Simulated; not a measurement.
YSi:

```
Y Si
1.0
     2.14330   -5.28377    0.00000
     2.14330    5.28377    0.00000
     0.00000    0.00000    3.83365
Y Si
2 2
Direct
  0.85937 0.14063 0.25000
  0.14063 0.85937 0.75000
  0.57552 0.42448 0.25000
  0.42448 0.57552 0.75000
```

The cell is a database's computed one.

| Quantity | Value |
| --- | --- |
| Program | unnamed code |
| Task | relaxation of cell and atoms |
| Functional | BLYP |
| Potentials or basis | built-in PAW |
| Cutoff | 420 eV (not typed: the program's choice for these potentials) |
| k mesh | 7 × 7 × 7 |
| Occupations | fermi-dirac, width 0.05 eV |
| Spin | no spin polarisation |

At the start: volume 21.71 Å³/atom.

Where does the relaxation end?

It ends after 6 steps and the volume is 22.59 Å³/atom (+4.1 %); space group Cmcm (No. 63, to 0.05 Å).

Step by step:
| step | energy change (eV) | largest force (eV/Å) | volume (Å³) |
| --- | --- | --- | --- |
| 1 | 0.0000 | 0.2118 | 86.83 |
| 2 | -0.0108 | 0.3182 | 92.93 |
| 3 | -0.0401 | 0.1148 | 90.41 |
| 4 | -0.0411 | 0.0314 | 90.30 |
| 5 | -0.0420 | 0.0098 | 90.38 |
| 6 | -0.0425 | 0.0099 | 90.38 |

Final structure:
```
CELL_PARAMETERS angstrom
2.16978 -5.33464 0.00000
2.16978 5.33464 0.00000
0.00000 0.00000 3.90399
ATOMIC_POSITIONS crystal
Y 0.86019 0.13981 0.25000
Y 0.13981 0.86019 0.75000
Si 0.57804 0.42196 0.25000
Si 0.42196 0.57804 0.75000
```

Caveat: the plane-wave basis is chosen anew once the cell has moved, so the energies of steps on either side of that aren't comparable; the PAW data sets come from PBE, with cores solved anew for the run's functional, which leaves a small shift of forces and pressure.

Timing: the BLYP cell relaxation behind this (4 atoms in its input) needed 19 s of wall time on 2 threads of Intel Xeon Platinum 8259CL (Skylake/Cascade Lake), with a peak memory of 0.48 GiB. Launch command: `dft run input.yaml --threads 2 --pin off --max-ram 5632MiB --backend cpu --events-out ev --progress --plain --runs-dir out`. The host was shared with other jobs. The program was a development build.
